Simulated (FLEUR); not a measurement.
A run of FLEUR MaX-R8.1 (later development tree) is set up as follows.

Contents of inp.xml:

```xml
<?xml version="1.0" encoding="UTF-8" standalone="no"?>
<fleurInput fleurInputVersion="0.39">
   <comment>
      ZrB                                                                                                 
   </comment>
   <calculationSetup>
      <cutoffs Kmax="4.5" Gmax="14.0" GmaxXC="14.0" numbands="0"/>
      <scfLoop itmax="60" minDistance="0.00001" maxIterBroyd="15" imix="Anderson" alpha="0.05" precondParam="0.0" spinf="2.0" sdNocoIR="T"/>
      <coreElectrons ctail="T" frcor="F" kcrel="0" coretail_lmax="0"/>
      <xcFunctional name="PBEs" relativisticCorrections="F"/>
      <magnetism jspins="1"/>
      <soc l_soc="F" theta="0.0" phi="0.0" spav="F"/>
      <expertModes spex="0" secvar="F"/>
      <geometryOptimization l_f="F" forcealpha="1.0" forcemix="BFGS" epsdisp="0.00001" epsforce="0.00001"/>
      <ldaU l_linMix="F" mixParam="0.05" spinf="1.0"/>
   </calculationSetup>
   <cell>
      <bzIntegration valenceElectrons="15.0" mode="hist" fermiSmearingEnergy="0.00183747">
         <kPointListSelection listName="default-1"/>
         <!-- k-points included here -->
         <xi:include xmlns:xi="http://www.w3.org/2001/XInclude" href="kpts.xml"> </xi:include>
      </bzIntegration>
      <!-- symmetry operations included here -->
      <xi:include xmlns:xi="http://www.w3.org/2001/XInclude" href="sym.xml"> </xi:include>
      <bulkLattice scale="1.0">
         <bravaisMatrix>
            <row-1>    0.0000000000000000     4.3936132396950001     4.3936132396950001</row-1>
            <row-2>    4.3936132396950001     0.0000000000000000     4.3936132396950001</row-2>
            <row-3>    4.3936132396950001     4.3936132396950001     0.0000000000000000</row-3>
         </bravaisMatrix>
      </bulkLattice>
   </cell>
   <atomSpecies>
      <species name="Zirconium (Zr)" element="Zr" atomicNumber="40">
         <mtSphere radius="2.47" gridPoints="817" logIncrement="0.016"/>
         <atomicCutoffs lmax="10" lnonsphr="10"/>
         <electronConfig flipSpins="F">
            <coreConfig>(1s1/2) (2s1/2) (2p1/2) (2p3/2) (3s1/2) (3p1/2) (3p3/2) (3d3/2) (3d5/2)</coreConfig>
            <valenceConfig>(4s1/2) (4p1/2) (4p3/2) (5s1/2) (4d3/2) (4d5/2)</valenceConfig>
            <stateOccupation state="(4d3/2)" spinUp="0.400000" spinDown="0.400000"/>
            <stateOccupation state="(4d5/2)" spinUp="0.600000" spinDown="0.600000"/>
         </electronConfig>
         <energyParameters s="5" p="5" d="4" f="4"/>
         <lo type="SCLO" l="0" n="4" eDeriv="0"/>
         <lo type="SCLO" l="1" n="4" eDeriv="0"/>
         <lo type="SCLO" l="1" n="4" eDeriv="1"/>
         <lo type="SCLO" l="2" n="4" eDeriv="2"/>
         <lo type="SCLO" l="3" n="4" eDeriv="2"/>
      </species>
      <species name="Boron (B)" element="B" atomicNumber="5">
         <mtSphere radius="1.6" gridPoints="529" logIncrement="0.019"/>
         <atomicCutoffs lmax="8" lnonsphr="8"/>
         <electronConfig flipSpins="F">
            <coreConfig>(1s1/2)</coreConfig>
            <valenceConfig>(2s1/2) (2p1/2) (2p3/2)</valenceConfig>
            <stateOccupation state="(2p1/2)" spinUp="0.166667" spinDown="0.166667"/>
            <stateOccupation state="(2p3/2)" spinUp="0.333333" spinDown="0.333333"/>
         </electronConfig>
         <energyParameters s="2" p="2" d="3" f="4"/>
         <lo type="SCLO" l="0" n="2" eDeriv="2"/>
         <lo type="SCLO" l="1" n="2" eDeriv="2"/>
         <lo type="SCLO" l="2" n="3" eDeriv="2"/>
      </species>
   </atomSpecies>
   <atomGroups>
      <atomGroup species="Zirconium (Zr)">
         <relPos label="                   1">.0000000000 .0000000000 .0000000000</relPos>
         <force calculate="T" relaxXYZ="TTT"/>
      </atomGroup>
      <atomGroup species="Boron (B)">
         <relPos label="                   2">1.000/2.000 1.000/2.000 1.000/2.000</relPos>
         <force calculate="T" relaxXYZ="TTT"/>
      </atomGroup>
   </atomGroups>
   <output dos="F" band="F" slice="F">
      <checks vchk="F" cdinf="F"/>
      <bandDOS minEnergy="-.5*Htr" maxEnergy="0.5*Htr" sigma="0.015" storeEVData="T"/>
      <vacuumDOS vacdos="F" integ="F" star="F" nstars="0" locx1="0.0" locy1="0.0" locx2="0.0" locy2="0.0" nstm="0" tworkf="0.0"/>
      <unfoldingBand unfoldBand="F" supercellX="1" supercellY="1" supercellZ="1"/>
      <plotting iplot="0" polar="F">
         <plot TwoD="T" vec1="  1.0  0.0  0.0" vec2="  0.0  1.0  0.0" vec3="  0.0  0.0  1.0" zero="  0.0  0.0  0.0" file="plot"/>
      </plotting>
      <chargeDensitySlicing numkpt="0" minEigenval="0.0" maxEigenval="0.0" nnne="0" pallst="F"/>
      <specialOutput eonly="F"/>
      <moessbauerParams electricFieldGradient="T" isomerShift="T" coreHyperfine="T" valenceHyperfine="T"/>
      <magneticCircularDichroism mcd="F" energyLo="-10.0" energyUp="0.0"/>
   </output>
  <!-- We include the file relax.xml here to enable relaxations (see documentation) -->
  <xi:include xmlns:xi="http://www.w3.org/2001/XInclude" href="relax.xml"> <xi:fallback/> </xi:include>
</fleurInput>
```

crystal.txt

```
ZrB
&input cartesian=F /
0.0000000000  2.3250000000  2.3250000000
2.3250000000  0.0000000000  2.3250000000
2.3250000000  2.3250000000  0.0000000000
1.8897261246
1.0 1.0 1.0

2
40 0.0000000000  0.0000000000  0.0000000000
5 0.5000000000  0.5000000000  0.5000000000

&kpt div1=10 div2=10 div3=10 gamma=T /
```

The input inp.xml (bands):

```
<?xml version="1.0" encoding="UTF-8" standalone="no"?>
<fleurInput fleurInputVersion="0.39">
   <comment>
      ZrB                                                                                                 
   </comment>
   <calculationSetup>
      <cutoffs Kmax="4.5" Gmax="14.0" GmaxXC="14.0" numbands="0"/>
      <scfLoop itmax="60" minDistance="0.00001" maxIterBroyd="15" imix="Anderson" alpha="0.05" precondParam="0.0" spinf="2.0" sdNocoIR="T"/>
      <coreElectrons ctail="T" frcor="F" kcrel="0" coretail_lmax="0"/>
      <xcFunctional name="PBEs" relativisticCorrections="F"/>
      <magnetism jspins="1"/>
      <soc l_soc="F" theta="0.0" phi="0.0" spav="F"/>
      <expertModes spex="0" secvar="F"/>
      <geometryOptimization l_f="F" forcealpha="1.0" forcemix="BFGS" epsdisp="0.00001" epsforce="0.00001"/>
      <ldaU l_linMix="F" mixParam="0.05" spinf="1.0"/>
   </calculationSetup>
   <cell>
      <bzIntegration valenceElectrons="15.0" mode="hist" fermiSmearingEnergy="0.00183747">
         <kPointListSelection listName="path-1"/>
         <!-- k-points included here -->
         <xi:include xmlns:xi="http://www.w3.org/2001/XInclude" href="kpts.xml"> </xi:include>
      </bzIntegration>
      <!-- symmetry operations included here -->
      <xi:include xmlns:xi="http://www.w3.org/2001/XInclude" href="sym.xml"> </xi:include>
      <bulkLattice scale="1.0">
         <bravaisMatrix>
            <row-1>    0.0000000000000000     4.3936132396950001     4.3936132396950001</row-1>
            <row-2>    4.3936132396950001     0.0000000000000000     4.3936132396950001</row-2>
            <row-3>    4.3936132396950001     4.3936132396950001     0.0000000000000000</row-3>
         </bravaisMatrix>
      </bulkLattice>
   </cell>
   <atomSpecies>
      <species name="Zirconium (Zr)" element="Zr" atomicNumber="40">
         <mtSphere radius="2.47" gridPoints="817" logIncrement="0.016"/>
         <atomicCutoffs lmax="10" lnonsphr="10"/>
         <electronConfig flipSpins="F">
            <coreConfig>(1s1/2) (2s1/2) (2p1/2) (2p3/2) (3s1/2) (3p1/2) (3p3/2) (3d3/2) (3d5/2)</coreConfig>
            <valenceConfig>(4s1/2) (4p1/2) (4p3/2) (5s1/2) (4d3/2) (4d5/2)</valenceConfig>
            <stateOccupation state="(4d3/2)" spinUp="0.400000" spinDown="0.400000"/>
            <stateOccupation state="(4d5/2)" spinUp="0.600000" spinDown="0.600000"/>
         </electronConfig>
         <energyParameters s="5" p="5" d="4" f="4"/>
         <lo type="SCLO" l="0" n="4" eDeriv="0"/>
         <lo type="SCLO" l="1" n="4" eDeriv="0"/>
         <lo type="SCLO" l="1" n="4" eDeriv="1"/>
         <lo type="SCLO" l="2" n="4" eDeriv="2"/>
         <lo type="SCLO" l="3" n="4" eDeriv="2"/>
      </species>
      <species name="Boron (B)" element="B" atomicNumber="5">
         <mtSphere radius="1.6" gridPoints="529" logIncrement="0.019"/>
         <atomicCutoffs lmax="8" lnonsphr="8"/>
         <electronConfig flipSpins="F">
            <coreConfig>(1s1/2)</coreConfig>
            <valenceConfig>(2s1/2) (2p1/2) (2p3/2)</valenceConfig>
            <stateOccupation state="(2p1/2)" spinUp="0.166667" spinDown="0.166667"/>
            <stateOccupation state="(2p3/2)" spinUp="0.333333" spinDown="0.333333"/>
         </electronConfig>
         <energyParameters s="2" p="2" d="3" f="4"/>
         <lo type="SCLO" l="0" n="2" eDeriv="2"/>
         <lo type="SCLO" l="1" n="2" eDeriv="2"/>
         <lo type="SCLO" l="2" n="3" eDeriv="2"/>
      </species>
   </atomSpecies>
   <atomGroups>
      <atomGroup species="Zirconium (Zr)">
         <relPos label="                   1">.0000000000 .0000000000 .0000000000</relPos>
         <force calculate="T" relaxXYZ="TTT"/>
      </atomGroup>
      <atomGroup species="Boron (B)">
         <relPos label="                   2">1.000/2.000 1.000/2.000 1.000/2.000</relPos>
         <force calculate="T" relaxXYZ="TTT"/>
      </atomGroup>
   </atomGroups>
   <output dos="F" band="T" slice="F">
      <checks vchk="F" cdinf="F"/>
      <bandDOS minEnergy="-.5*Htr" maxEnergy="0.5*Htr" sigma="0.015" storeEVData="T"/>
      <vacuumDOS vacdos="F" integ="F" star="F" nstars="0" locx1="0.0" locy1="0.0" locx2="0.0" locy2="0.0" nstm="0" tworkf="0.0"/>
      <unfoldingBand unfoldBand="F" supercellX="1" supercellY="1" supercellZ="1"/>
      <plotting iplot="0" polar="F">
         <plot TwoD="T" vec1="  1.0  0.0  0.0" vec2="  0.0  1.0  0.0" vec3="  0.0  0.0  1.0" zero="  0.0  0.0  0.0" file="plot"/>
      </plotting>
      <chargeDensitySlicing numkpt="0" minEigenval="0.0" maxEigenval="0.0" nnne="0" pallst="F"/>
      <specialOutput eonly="F"/>
      <moessbauerParams electricFieldGradient="T" isomerShift="T" coreHyperfine="T" valenceHyperfine="T"/>
      <magneticCircularDichroism mcd="F" energyLo="-10.0" energyUp="0.0"/>
   </output>
  <!-- We include the file relax.xml here to enable relaxations (see documentation) -->
  <xi:include xmlns:xi="http://www.w3.org/2001/XInclude" href="relax.xml"> <xi:fallback/> </xi:include>
</fleurInput>
```

Potentials or basis: all-electron, FLAPW.

The run is started by

```bash
$ inpgen -f crystal.txt -profile fastHighL
$ # inp.xml edited to the form shown
$ fleur_MPI
$ fleur_MPI   # second run, on inp.xml (bands)
```

(1) Estimate the band gap along the path.

Results:

(1) none (metal or under the smearing width).

Time and hardware: a run of the PBEsol band structure behind this (2 atoms in its input) took 25 s (wall time) on one thread of Intel Xeon Platinum 8488C (Sapphire Rapids). Launch command: `inpgen -f crystal.txt -profile fastHighL; fleur_MPI; fleur_MPI (bands)`. The host was shared with other jobs.
